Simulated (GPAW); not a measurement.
# TiRh3 (Pm-3m) in GPAW: equation of state with r2SCAN

Aim: the equation of state of TiRh3 with r2SCAN.

Everything below comes from runs of GPAW 26.7.0. Logs are shortened: lines on timing, memory, paths and dates and some standing lists are left out, and cuts for length are marked. The log counts tension as positive stress, the text compression.

## 1. The crystal as given

It takes space group Pm-3m (No. 221, cubic). The conventional cell has a = 3.822 Å, b = 3.822 Å, c = 3.822 Å, α = 90.00°, β = 90.00°, γ = 90.00°. Rh (site symmetry 4/mmm) has 8 Rh at 2.70 Å and 4 Ti at 2.70 Å as nearest neighbours. Ti (site symmetry m-3m) has 12 Rh at 2.70 Å as nearest neighbours.

## 2. Equation of state, r2SCAN

File run.py:

```python
from ase import Atoms
from ase.eos import EquationOfState
from ase.io import Trajectory
from ase.units import GPa
from gpaw import GPAW, PW

atoms = Atoms(['Rh', 'Rh', 'Rh', 'Ti'],
              cell=[[3.822, 0.0, 0.0],
                    [0.0, 3.822, 0.0],
                    [0.0, 0.0, 3.822]],
              scaled_positions=[[0.5, 0.5, 0.0],
                                [0.5, 0.0, 0.5],
                                [0.0, 0.5, 0.5],
                                [0.0, 0.0, 0.0]],
              pbc=True)

traj = Trajectory('eos.traj', 'w')
volumes, energies = [], []
for x in [0.94, 0.96, 0.98, 1.0, 1.02, 1.04, 1.06]:
    a = atoms.copy()
    a.set_cell(atoms.cell * x**(1 / 3), scale_atoms=True)
    calc = GPAW(mode=PW(600),
                xc='MGGA_X_R2SCAN+MGGA_C_R2SCAN',
                kpts={'size': (7, 7, 7), 'gamma': True},
                occupations={'name': 'fermi-dirac', 'width': 0.05},
                nbands=50,
                convergence={'density': 1e-05, 'energy': 1e-05},
                maxiter=150,
                txt=f'eos-{x:.2f}.txt')
    a.calc = calc
    energies.append(a.get_potential_energy(force_consistent=True))
    volumes.append(a.get_volume())
    p = -a.get_stress()[:3].mean() / GPa
    calc.write(f'eos-{x:.2f}.gpw')
    traj.write(a)
    print(f'{x:.2f} {volumes[-1]:10.4f} A^3 {energies[-1]:14.6f} eV {p:9.3f} GPa', flush=True)

v0, e0, B = EquationOfState(volumes, energies, eos='birchmurnaghan').fit()
print(f'V0 = {v0:.4f} A^3, E0 = {e0:.6f} eV, B0 = {B / GPa:.2f} GPa')
```

Potentials or basis: GPAW PAW data sets (gpaw-data 1.2.1), pw.

Command:

```console
OMP_NUM_THREADS=1 python run.py
```

Log:

```text
__  _  _
 | _ |_)|_||  |
 |__||  | ||/\| - 26.7.0

Input parameters:
  mode=PW(ecut=600.0),
  convergence={'density': 1e-05, 'energy': 1e-05},
  kpts=MonkhorstPack(size=(7, 7, 7), gamma=True),
  maxiter=150,
  nbands=50,
  occupations=Occupations(name='fermi-dirac', width=0.05),
  xc=XC(name='MGGA_X_R2SCAN+MGGA_C_R2SCAN')

Diagonalizing LCAO Hamiltonian
Converting LCAO to pw mode
   .--------.
  /|        |
 * |        |
 |Rh        |
 | | Rh     |
 | .--------.
 |/    Rh  /
 Ti-------*

Atoms  # Å, Bohr magnetons
|   | symbol |        x |        y |        z |    initial magnetic moments |
|---|--------|----------|----------|----------|-----------------------------|
| 0 |     Rh | 1.871989 | 1.871989 | 0.000000 | ( 0.0000,  0.0000,  0.0000) |
| 1 |     Rh | 1.871989 | 0.000000 | 1.871989 | ( 0.0000,  0.0000,  0.0000) |
| 2 |     Rh | 0.000000 | 1.871989 | 1.871989 | ( 0.0000,  0.0000,  0.0000) |
| 3 |     Ti | 0.000000 | 0.000000 | 0.000000 | ( 0.0000,  0.0000,  0.0000) |

Unit cell  # Å
| periodic |        x |        y |        z |  lengths |    angles |
|----------|----------|----------|----------|----------|-----------|
|      yes | 3.743978 | 0.000000 | 0.000000 | 3.743978 | 90.000000 |
|      yes | 0.000000 | 3.743978 | 0.000000 | 3.743978 | 90.000000 |
|      yes | 0.000000 | 0.000000 | 3.743978 | 3.743978 | 90.000000 |

Number of symmetries: 48
Symmetry operations  # r_c * U_cc + t_c -> r_c
|    | kind |            matrix            |
|----|------|------------------------------|
|  0 |  E   |  1, 0, 0,  0, 1, 0,  0, 0, 1 |
|  1 |  σ   |  1, 0, 0,  0, 1, 0,  0, 0,-1 |
|  2 |  σ   |  1, 0, 0,  0, 0, 1,  0, 1, 0 |
|  3 |  C4  |  1, 0, 0,  0, 0, 1,  0,-1, 0 |
|  4 |  C4  |  1, 0, 0,  0, 0,-1,  0, 1, 0 |
|  5 |  σ   |  1, 0, 0,  0, 0,-1,  0,-1, 0 |
|  6 |  σ   |  1, 0, 0,  0,-1, 0,  0, 0, 1 |
|  7 |  C2  |  1, 0, 0,  0,-1, 0,  0, 0,-1 |
|  8 |  σ   |  0, 1, 0,  1, 0, 0,  0, 0, 1 |
|  9 |  C2  |  0, 1, 0,  1, 0, 0,  0, 0,-1 |
| 10 |  C3  |  0, 1, 0,  0, 0, 1,  1, 0, 0 |
| 11 |  S6  |  0, 1, 0,  0, 0, 1, -1, 0, 0 |
| 12 |  S6  |  0, 1, 0,  0, 0,-1,  1, 0, 0 |
| 13 |  C3  |  0, 1, 0,  0, 0,-1, -1, 0, 0 |
| 14 |  C4  |  0, 1, 0, -1, 0, 0,  0, 0, 1 |
| 15 |  S4  |  0, 1, 0, -1, 0, 0,  0, 0,-1 |
| 16 |  C3  |  0, 0, 1,  1, 0, 0,  0, 1, 0 |
| 17 |  S6  |  0, 0, 1,  1, 0, 0,  0,-1, 0 |
| 18 |  σ   |  0, 0, 1,  0, 1, 0,  1, 0, 0 |
| 19 |  C4  |  0, 0, 1,  0, 1, 0, -1, 0, 0 |
| 20 |  C2  |  0, 0, 1,  0,-1, 0,  1, 0, 0 |
| 21 |  S4  |  0, 0, 1,  0,-1, 0, -1, 0, 0 |
| 22 |  S6  |  0, 0, 1, -1, 0, 0,  0, 1, 0 |
| 23 |  C3  |  0, 0, 1, -1, 0, 0,  0,-1, 0 |
| 24 |  S6  |  0, 0,-1,  1, 0, 0,  0, 1, 0 |
| 25 |  C3  |  0, 0,-1,  1, 0, 0,  0,-1, 0 |
| 26 |  C4  |  0, 0,-1,  0, 1, 0,  1, 0, 0 |
| 27 |  σ   |  0, 0,-1,  0, 1, 0, -1, 0, 0 |
| 28 |  S4  |  0, 0,-1,  0,-1, 0,  1, 0, 0 |
| 29 |  C2  |  0, 0,-1,  0,-1, 0, -1, 0, 0 |
| 30 |  C3  |  0, 0,-1, -1, 0, 0,  0, 1, 0 |
| 31 |  S6  |  0, 0,-1, -1, 0, 0,  0,-1, 0 |
| 32 |  C4  |  0,-1, 0,  1, 0, 0,  0, 0, 1 |
| 33 |  S4  |  0,-1, 0,  1, 0, 0,  0, 0,-1 |
| 34 |  S6  |  0,-1, 0,  0, 0, 1,  1, 0, 0 |
| 35 |  C3  |  0,-1, 0,  0, 0, 1, -1, 0, 0 |
| 36 |  C3  |  0,-1, 0,  0, 0,-1,  1, 0, 0 |
| 37 |  S6  |  0,-1, 0,  0, 0,-1, -1, 0, 0 |
| 38 |  σ   |  0,-1, 0, -1, 0, 0,  0, 0, 1 |
| 39 |  C2  |  0,-1, 0, -1, 0, 0,  0, 0,-1 |
| 40 |  σ   | -1, 0, 0,  0, 1, 0,  0, 0, 1 |
| 41 |  C2  | -1, 0, 0,  0, 1, 0,  0, 0,-1 |
| 42 |  C2  | -1, 0, 0,  0, 0, 1,  0, 1, 0 |
| 43 |  S4  | -1, 0, 0,  0, 0, 1,  0,-1, 0 |
| 44 |  S4  | -1, 0, 0,  0, 0,-1,  0, 1, 0 |
| 45 |  C2  | -1, 0, 0,  0, 0,-1,  0,-1, 0 |
| 46 |  C2  | -1, 0, 0,  0,-1, 0,  0, 0, 1 |
| 47 |  i   | -1, 0, 0,  0,-1, 0,  0, 0,-1 |

BZ-sampling:
  Number of BZ points: 343
  Number of IBZ points: 20

  Monkhorst-Pack size: [7, 7, 7]
  Monkhorst-Pack shift: [0, 0, 0]

K-points  # in reciprocal-cell coordinates
|     |                                coordinates |     weight |
|-----|--------------------------------------------|------------|
|   0 | (  0.00000000,   0.00000000,   0.00000000) | 0.00291545 |
|   1 | (  0.14285714,   0.00000000,   0.00000000) | 0.01749271 |
|   2 | (  0.14285714,   0.14285714,   0.00000000) | 0.03498542 |
|   3 | (  0.14285714,   0.14285714,   0.14285714) | 0.02332362 |
|   4 | (  0.28571429,   0.00000000,   0.00000000) | 0.01749271 |
|   5 | (  0.28571429,   0.14285714,   0.00000000) | 0.06997085 |
|   6 | (  0.28571429,   0.14285714,   0.14285714) | 0.06997085 |
|   7 | (  0.28571429,   0.28571429,   0.00000000) | 0.03498542 |
|   8 | (  0.28571429,   0.28571429,   0.14285714) | 0.06997085 |
|   9 | (  0.28571429,   0.28571429,   0.28571429) | 0.02332362 |
| ... |                                            |            |
|  19 | (  0.42857143,   0.42857143,   0.42857143) | 0.02332362 |

Plane wave coefficients: 1775
Cutoff: 600.0 eV

Spin-components: 1 (collinear spins)
Bands:           50
Projectors:      24
Spin-degeneracy: 2
Datatype:        complex128

Parallelization:
  kpt:    1
  domain: 1
  band:   1

Density:
  Valence electrons: 57.0
  Components: 1
  Grid points: [24 24 24]
  Charge: 0.0  # |e|

Potential:
  Grid points: [24 24 24]

species:
  Rh:
    name:    Rhodium
    Z:       45.0
    valence: 15
    core:    30
    charge:  0.0  # [|e|]
    compensation charges:
      type: gauss
      rc: 0.38  # [Å]
      lmax: 2
    cutoffs:
      filter: 2.48  # [Å]
      core: 2.35  # [Å]
    projectors
    | kind |    occ | energy [eV] | rcut [Å] |
    |------|--------|-------------|----------|
    |   5s |  1.000 |      -4.297 |    1.270 |
    |   4p |  6.000 |     -50.429 |    1.381 |
    |   5p |  0.000 |      -0.852 |    1.381 |
    |   4d |  8.000 |      -5.942 |    1.244 |
    |    s |        |      22.915 |    1.270 |
    |    d |        |      21.270 |    1.244 |

    Using partial waves for Rh as LCAO basis

  Ti:
    name:    Titanium
    Z:       22.0
    valence: 12
    core:    10
    charge:  0.0  # [|e|]
    compensation charges:
      type: gauss
      rc: 0.38  # [Å]
      lmax: 2
    cutoffs:
      filter: 2.23  # [Å]
      core: 1.02  # [Å]
    projectors
    | kind |    occ | energy [eV] | rcut [Å] |
    |------|--------|-------------|----------|
    |   3s |  2.000 |     -62.623 |    1.270 |
    |   4s |  2.000 |      -4.466 |    1.270 |
    |   3p |  6.000 |     -38.862 |    1.058 |
    |   4p |  0.000 |      -1.466 |    1.058 |
    |   3d |  2.000 |      -4.258 |    1.058 |
    |    d |        |      22.953 |    1.058 |

    Using partial waves for Ti as LCAO basis

Reference energy: -413627.955282  # eV

eigensolver:
  PPCG
  Converge bands: occupied
  niter=2

density mixing:
  MSR1-Mixer
  Pratt-step length: 0.05
  Maximum mixing coefficient: 0.75
  Old densities: 10
  SVD Regularization: 0.005
  Good broyden scale: 1.0
  Trust region scale: 1.0
  Backstep threshold: 4.0
  History deletion threshold: 6.0
  Fourier metric: weight=20.0, sigma=0.015

occupation numbers:
  Fermi-Dirac:
    width: 0.0500  # eV

poisson solver:
  ecut: 4800.0  # eV

xc functional:
  name: MGGA_X_R2SCAN+MGGA_C_R2SCAN with 2 nearest neighbor stencil

convergence criteria:
- Maximum integral of absolute [dens]ity change: 1e-05 electrons / valence electron
- Maximum [total energy] change in last 3 cyles: 1e-05 eV / valence electron
- Maximum integral of absolute [eigenst]ate change: 4e-08 eV^2 / valence electron
maximum number of iterations: 150

SCF iterations
|iter     | |      energy | eigst |  dens |
|---------|-|-------------|-------|-------|
|iter:   1| |  -88.361941 | +0.40 |       |
|iter:   2| |  -74.398776 | -1.16 | -1.06 |
|iter:   3| |  -73.810122 | -2.09 | -1.20 |
|iter:   4| |  -73.228838 | -1.93 | -1.35 |
|iter:   5| |  -73.215124 | -2.55 | -1.86 |
|iter:   6| |  -73.216500 | -2.79 | -2.23 |
|iter:   7| |  -73.221502 | -3.11 | -2.51 |
|iter:   8| |  -73.221913 | -3.79 | -2.94 |
|iter:   9| |  -73.221984c| -4.67 | -3.36 |
|iter:  10| |  -73.222013c| -5.27 | -3.78 |
|iter:  11| |  -73.222036c| -5.95 | -4.21 |
|iter:  12| |  -73.222031c| -6.57 | -4.64 |
|iter:  13| |  -73.222030c| -7.12 | -5.35c|
|iter:  14| |  -73.222031c| -7.58c| -5.73c|

Converged in 14 steps
Energy contributions relative to reference atoms: (reference = -413627.955282)

Energy contributions:
  Kinetic:          20.910749
  Coulomb:         -23.613810
  Zero:             -0.492874
  External:          0.000000
  Xc:              -70.011254
  Entropy:          -0.029685
  Spinorbit:         0.000000
  ----------------------------
  Free energy:     -73.236873
  Extrapolated:    -73.222031

dipole moment: (-23.261208, -23.261208, -23.261208)  # |e|*Ang

Fermi level: 12.162
Eigenvalues  # (at kpt = [0.000, 0.000, 0.000])
| band index |      eig [eV] | occ [0-2] |
|------------|---------------|-----------|
|          0 |       -47.113 |     2.000 |
|        ... |               |           |
|         17 |         6.390 |     2.000 |
|         18 |         6.390 |     2.000 |
|         19 |         6.390 |     2.000 |
|         20 |         9.792 |     2.000 |
|         21 |         9.792 |     2.000 |
|         22 |         9.792 |     2.000 |
[... 8 lines left out ...]
|         31 |        15.871 |     0.000 |
|         32 |        15.871 |     0.000 |
|        ... |               |           |
|         49 |        36.024 |     0.000 |

No gap
No difference between direct/indirect transitions

Stress tensor  # eV/Ang^3
|         x |         y |         z |
|-----------|-----------|-----------|
| -0.133196 |  0.000000 |  0.000000 |
|  0.000000 | -0.133196 |  0.000000 |
|  0.000000 |  0.000000 | -0.133196 |

# Writing to eos-0.94.gpw (mode='')
```

It took 19 min on 1 thread of Arm Neoverse V1, shared host; peak memory 1.3 GiB.

Results:

```
Equilibrium volume : 14.13 Å³/atom (rough: see the caveat)
Bulk modulus       : 246 GPa (rough)
```

Energy against volume, from the lowest point:
| volume (Å³/atom) | energy (meV/atom) |
| --- | --- |
| 13.120 | 62.94 |
| 13.399 | 31.31 |
| 13.678 | 11.09 |
| 13.958 | 0.99 |
| 14.237 | 0.00 |
| 14.516 | 7.13 |
| 14.795 | 21.48 |

Caveat: the PAW data sets were made with another functional, which shifts forces and pressure a little.
